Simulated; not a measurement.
**Ru: levels along high-symmetry lines**

```
Ru
1.0
     2.70580    0.00000    0.00000
    -1.35290    2.34329    0.00000
     0.00000    0.00000    4.28190
Ru
2
Direct
  0.33333 0.66667 0.25000
  0.66667 0.33333 0.75000
```

Atom numbers follow the list: Ru1, Ru2.

The cell is COD entry 9017842, as deposited and not checked against the literature; nothing was relaxed.

Level of theory: DFT, r2SCAN, all-electron LAPW, scalar-relativistic.

The runs use a Γ-centred 14×14×8 k mesh, Fermi–Dirac smearing of 0.03 eV, basis error target 0.5 meV/atom, no spin polarisation.

Points in fractions of the reciprocal vectors of this cell: Γ (0, 0, 0), M (0.5, 0, 0), K (0.333, 0.333, 0), A (0, 0, 0.5), L (0.5, 0, 0.5), H (0.333, 0.333, 0.5). The path runs Γ–M–K–Γ–A–L–H–A–L. Energies are in eV from the Fermi level; (×n) counts levels within 4 meV of each other, which need not be degenerate by symmetry.

List the levels at H between -14 and 8 eV.

-4.89 (×2), -4.27 (×2), -2.83 (×2), -1.23 (×2), 1.30 (×2).

List the levels at K between -14 and 8 eV.

-5.81, -4.50 (×2), -3.92, -2.96 (×2), -1.10, 1.07 (×2), 1.51, 7.33, 7.65 (×2).

List the levels at L between -14 and 8 eV.

-6.30 (×2), -4.72 (×2), -1.09 (×2), 0.48 (×2), 1.76 (×2), 3.56 (×2).

What is the band gap?

none: bands cross the Fermi level, a metal.

Run time: the run behind this (2 atoms in its input) took 63 s of wall time on one thread of Arm Neoverse V1, with a peak memory of 0.63 GiB. The command was `dft run input.yaml --threads 1 --pin off --max-ram 2048MiB --backend cpu --events-out ev --progress --plain --runs-dir out`. The host was shared, so the time is rough. The program was a development build.
